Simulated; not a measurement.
## Be5Fe: which magnetic state is lowest?

All numbers below come from an electronic-structure code, DFT r2SCAN, scalar-relativistic, plane waves, PAW.

```
Be Fe
1.0
     0.00000    2.91931    2.91931
     2.91931    0.00000    2.91931
     2.91931    2.91931    0.00000
Be Fe
5 1
Direct
  0.87576 0.87576 0.87576
  0.87576 0.87576 0.37273
  0.87576 0.37273 0.87576
  0.37273 0.87576 0.87576
  0.50000 0.50000 0.50000
  0.25000 0.25000 0.25000
```

- plane-wave cutoff: 500 eV
- Γ-centred k-mesh: 10×10×10
- occupation rule: Gaussian smearing, 0.1 eV
- list of starting moments (μB, in atom order): 0 0 0 0 0 4
- check for lower electronic states after the SCF: off

All runs keep this geometry, which stands near equilibrium for the lowest state (largest force there 0.011 eV/Å, pressure 0.0 GPa; forces reach 0.20 eV/Å in another state) and needn't be a stable compound; relaxing each order can shift differences of a few meV. r2SCAN tends to overstate moments in metals, so a weak moment here may be absent in the real material. Site moments are spin moments in atom-centred spheres that scale with the neighbour distance. The states are those that the runs reached from these starts; a lower one can exist. No antiferromagnetic start is among these.

```csv
start,ends,energy above lowest (meV/atom),site moments (μB),gap on mesh (eV),P (GPa)
no spin,non-magnetic,58.1,none over 0.05,metal,-4.1
ferromagnetic,ferromagnetic,0.00,Fe +1.86,metal,0.0
```

Cost: 2 runs of about 0.97 core-minutes in all, on Arm Neoverse V2 (shared hosts).